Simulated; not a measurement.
## MnNi₃: frozen-core PAW against all-electron methods

```
Mn Ni
1.0
     3.59300    0.00000    0.00000
     0.00000    3.59300    0.00000
     0.00000    0.00000    3.59300
Mn Ni
1 3
Direct
  0.00000 0.00000 0.00000
  0.00000 0.50000 0.50000
  0.50000 0.00000 0.50000
  0.50000 0.50000 0.00000
```

Atoms are numbered in the order listed.

The conventional cell has a = 3.593 Å, b = 3.593 Å, c = 3.593 Å, α = 90.00°, β = 90.00°, γ = 90.00°. Around Mn (atom 1) lie 12 Ni at 2.54 Å. Around Ni (atom 2) lie 4 Mn at 2.54 Å and 8 Ni at 2.54 Å.

The cell comes from COD entry 1523338, which wasn't checked; take it as a given geometry.

The magnetic state is the one reached from the start moments; no search over orders was made, so it needn't be the ground state.

All numbers are computed: DFT, PBE, PAW with the program's default frozen-core files, scalar-relativistic; DFT, PBE, all-electron PAW with datasets made for the crystal, scalar-relativistic; DFT, PBE, all-electron LAPW, scalar-relativistic.

For PAW: a Γ-centred 11×11×11 k mesh, Fermi–Dirac smearing of 0.05 eV, cutoff 420 eV, spin-polarised from start moments Mn1 4, Ni2 1.5, Ni3 1.5, Ni4 1.5 μB. The crystal-made all-electron datasets (AE datasets) take a cutoff of 300 eV at this cell. LAPW targets a basis error of 1 meV/atom. The runs share mesh, smearing and spin set-up. Plane-wave (PAW) pressures include the program's estimate of the Pulay term.

Stress and pressure are positive in compression.

Levels count from the Fermi level.

```json
{"quantity": "pressure (GPa)", "PAW": "-3.86", "AE datasets": "-3.87", "LAPW": "-3.87"}
{"quantity": "moment of the cell (μB)", "PAW": "4.902", "AE datasets": "4.911", "LAPW": "4.910"}
{"quantity": "highest filled spin-up level at R (eV)", "PAW": "-0.179", "AE datasets": "-0.182", "LAPW": "-0.182"}
{"quantity": "lowest empty spin-up level at R (eV)", "PAW": "5.597", "AE datasets": "5.595", "LAPW": "5.595"}
{"quantity": "highest filled spin-up level at Γ (eV)", "PAW": "-0.236", "AE datasets": "-0.239", "LAPW": "-0.238"}
{"quantity": "lowest empty spin-up level at Γ (eV)", "PAW": "0.108", "AE datasets": "0.108", "LAPW": "0.108"}
```

PAW's pressure differs from the LAPW value by about 0.01 GPa or less.

Time and hardware: 3 timed runs behind this (inputs of 4 atoms) took 48 s to 2.3 min of wall time each, on one thread of Intel Xeon Platinum 8488C (Sapphire Rapids). Launch command: `dft run input.yaml --threads 1 --pin off --max-ram 6144MiB --backend cpu --events-out ev --progress --plain --runs-dir out`. The hosts were shared, so the times are rough. The program was a development build.
